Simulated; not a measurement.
## What a change of settings does to a run on HfPt

The geometry is COD entry 1522741, unchecked; take it as a test cell. The listed cell was then made from it by scaling, straining or moving an atom.

First run: DFT, PBE, all-electron PAW with datasets made for the crystal, scalar-relativistic.

Command: `dft run input.yaml --threads 1 --pin off --max-ram 2048MiB --backend cpu --events-out ev --progress --plain --runs-dir out` The run took 14 s on 1 thread of Intel(R) Xeon(R) 6975P-C (Granite Rapids), on a shared host, peak memory 0.86 GiB.

```yaml
crystal:
  lattice:
    - [3.1752436592, 0.0, 0.0]
    - [0.0, 3.1752436592, 0.0]
    - [0.0, 0.0, 3.1752436592]
  atoms:
    - { symbol: Hf, position: [0.0, 0.0, 0.0] }
    - { symbol: Pt, position: [0.5, 0.5, 0.5] }
kpoints:
  mp_grid: { grid: [11, 11, 11] }
scf:
  occupations: { method: fermi_dirac, width: 0.03 }
hamiltonian:
  xc: pbe
  pseudopotentials: { kind: all_electron, datasets: crystal }
output:
  forces: true
  stress: true
  eigenvalues: true
  efg: { contact_densities: true }
```

Result: converged; pressure 35.9 GPa; no gap on the k mesh; 9 SCF iterations.

No spin–orbit coupling, which matters for the heavy atoms here.

The input is then changed:

```diff
@@ -8,7 +8,8 @@
     - { symbol: Pt, position: [0.5, 0.5, 0.5] }
 kpoints:
-  mp_grid: { grid: [11, 11, 11] }
+  mp_grid: { grid: [4, 4, 4] }
 scf:
   occupations: { method: fermi_dirac, width: 0.03 }
+  n_extra_bands: 8
 hamiltonian:
   xc: pbe
@@ -19,3 +20,5 @@
   eigenvalues: true
   efg: { contact_densities: true }
+basis:
+  xc_grid: 3
```

Problem. What does the second run give?

Solution. It converged; energy at zero smearing -54.6 meV/atom from the first run; pressure 35.8 GPa; no gap on the k mesh; 9 SCF iterations.

The results part of its log:

```
SCF 1 converged in 9 iterations: F = -911209.072861 eV  dr2 = 4.66e-9
  Residual-converged pass: ⟨swp⟩=3.3  Hψ=496  notcnv=0  max |occ|·‖R‖ = 5.0e-6 eV (tolerance 5.3e-6 eV)  dr2=5.37e-9  dr2_onsite=2.26e-8  max |Δocc| = 4.8e-10
  greatest PAW one-centre occupation: 1.000 electrons in one spin orbital (limit 2), on the Hf atom at site 0 (counted from 0), in its partial waves of l = 3
SCF converged after 9 iterations
Free energy (F): -911209.072861 eV
Harris-Foulkes:  -911209.072861 eV  (|F-HF|=8.03e-9)
Internal energy: -911209.063367 eV  (E = F + TS)
E sigma→0 (E₀):  -911209.068114 eV
Entropy (-TS):   -0.009493 eV (-4.747 meV/atom)
Past the cutoff: the bands carry plane waves up to 1.75 times it, of which those up to 1.5 times it add -0.000367 eV an atom, each by itself; the spheres take 0.000218 eV an atom off the energy for waves past 1.75 times it
By the cutoff:   a pressure is off by up to 0.007 GPa (1.2 times the spheres' own share and the shells' term, over an atom's volume, and 0.004 GPa: a bound that held against runs at twice the plane waves)
Past the cutoffs: a stress includes 0.0017 GPa for waves and charges beyond them, in addition to the slope of what the spheres take
In the spheres:  the bands' charges fall short by 1.7e-6 e at most (sound up to 1e-3), those of shells solved beside the bands by 1.5e-7 e (sound up to 5e-4)
Fermi energy:    29.009511 eV
--- Per-component energies (eV) ---
  The terms above E_closure are by the made datasets' own strengths, without shells solved beside the bands.
--- Forces (eV/Å), atoms counted from 1 ---
  atom   1  Hf    -0.00000000    -0.00000000     0.00000000
  atom   2  Pt     0.00000000    -0.00000000    -0.00000000
  max |Σ_I F_I| component: 2.50e-29 eV/Å
--- Stress (GPa, compression-positive) ---
       35.828929       0.000000       0.000000
       -0.000000      35.828929       0.000000
        0.000000       0.000000      35.828929
  P = ⅓ Tr σ = 35.8289 GPa (358.289 kbar)
  It holds what live shells' own plane waves past their cutoff add
--- PAW observables at the nuclei: V_zz in 10²¹ V/m², potentials from the cell's mean, atoms counted from 1 ---
  atom   1  Hf V_zz =    -0.000000   η = 0.0000   by run symmetry: forbidden
            electrostatic potential = -14191.814247 V   contact ρ = 7525274.790942 e/Å³
  atom   2  Pt V_zz =    -0.000000   η = 0.0000   by run symmetry: forbidden
            electrostatic potential = -16128.549840 V   contact ρ = 12077911.791375 e/Å³
--- Band table (eV; the first three rows and the last of 10) ---
  k-point 0: bands = ["-33.4959", "-2.0441", "-2.0441", "-2.0441", "16.5948", "16.5948", "16.5948", "16.6086", "16.6086", "16.6086", "16.6224", "18.7447", "21.9701", "21.9701", "25.0069", "25.0069", "25.0069", "29.9950", "29.9950", "34.1455", "34.1455", "34.1455", "36.3615"]
  k-point 1: bands = ["-33.4871", "-2.2965", "-2.0348", "-2.0348", "16.5746", "16.5822", "16.5954", "16.5954", "16.6091", "16.6175", "16.6175", "20.1446", "22.5446", "22.8536", "24.8920", "24.8920", "25.3040", "28.6767", "29.8558", "31.0640", "31.0640", "33.3793", "33.8052"]
  k-point 2: bands = ["-33.4783", "-2.5377", "-2.0254", "-2.0254", "16.5557", "16.5590", "16.5904", "16.5904", "16.5961", "16.6325", "16.6325", "22.5482", "23.3833", "23.4903", "24.8262", "24.8262", "25.6444", "27.2006", "27.5683", "29.5357", "29.5357", "32.6147", "34.7813"]
  k-point 9: bands = ["-33.4337", "-2.4236", "-2.4236", "-2.4236", "16.5806", "16.5900", "16.5900", "16.5900", "16.6278", "16.6278", "16.6278", "23.7675", "23.7675", "23.7675", "25.8318", "25.8318", "25.8318", "26.7756", "26.7756", "31.5820", "34.9558", "34.9558", "37.7477"]
```
